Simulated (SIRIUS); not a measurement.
Here is a SIRIUS 7.12.0 calculation.

Contents of sirius.json:

```json
{
  "control": {
    "processing_unit": "cpu",
    "verbosity": 2,
    "num_bands_to_print": 35,
    "print_forces": true,
    "print_stress": true
  },
  "parameters": {
    "electronic_structure_method": "pseudopotential",
    "xc_functionals": ["XC_GGA_X_PBE_SOL", "XC_GGA_C_PBE_SOL"],
    "gk_cutoff": 9.6,
    "pw_cutoff": 19.2,
    "ngridk": [10, 10, 5],
    "shiftk": [0, 0, 0],
    "smearing": "fermi_dirac",
    "smearing_width": 0.0018374661,
    "num_bands": 35,
    "num_mag_dims": 0,
    "num_dft_iter": 100,
    "energy_tol": 1e-08,
    "density_tol": 1e-06
  },
  "iterative_solver": {
    "type": "davidson",
    "min_tolerance": 1e-10
  },
  "mixer": {
    "type": "anderson",
    "beta": 0.7,
    "max_history": 8
  },
  "settings": {
    "tol_ne": 1e-10,
    "pseudo_grid_cutoff": 6.5
  },
  "unit_cell": {
    "lattice_vectors": [
      [4.425455124955, -3.233888317072, 0.0],
      [4.425455124955, 3.233888317072, 0.0],
      [-1.606319035072, 0.0, 9.55798793011]
    ],
    "atom_coordinate_units": "lattice",
    "atom_types": ["Cu", "O"],
    "atom_files": {
      "Cu": "Cu.json",
      "O": "O.json"
    },
    "atoms": {
      "Cu": [
        [0.5, 0.0, 0.5],
        [0.0, 0.5, 0.0]
      ],
      "O": [
        [0.4184, 0.5816, 0.75],
        [0.5816, 0.4184, 0.25]
      ]
    }
  }
}
```

Potentials or basis: PseudoDojo 0.4.1 PBEsol standard (scalar relativistic).

The run is started by

```console
$ upf_to_json Cu.upf
$ upf_to_json O.upf
$ OMP_NUM_THREADS=1 sirius.scf --input=sirius.json --output=out.json --task=0
```

Question: Predict the band gap on the k mesh.

Answer: None (metal or under the smearing width).

Question: Estimate the largest force.

Answer: 0.374 eV/Å.

Stress tensor (GPa, compression positive):
```
-3.67  0.00 -0.44
 0.00 -0.29  0.00
-0.44  0.00 -4.94
```

Caveat: the run has no spin polarisation; semilocal functionals often make such compounds metallic where correlation or magnetic order opens a gap, which also shifts bond lengths. With open d or f shells a metallic result of PBEsol can be an artefact of self-interaction; +U or a hybrid may open a gap.

Cost: the PBEsol single point behind this (4 atoms in its input) took 9.4 min of wall time on one thread of Intel Xeon Platinum 8375C (Ice Lake). The host was shared, so the time is rough.
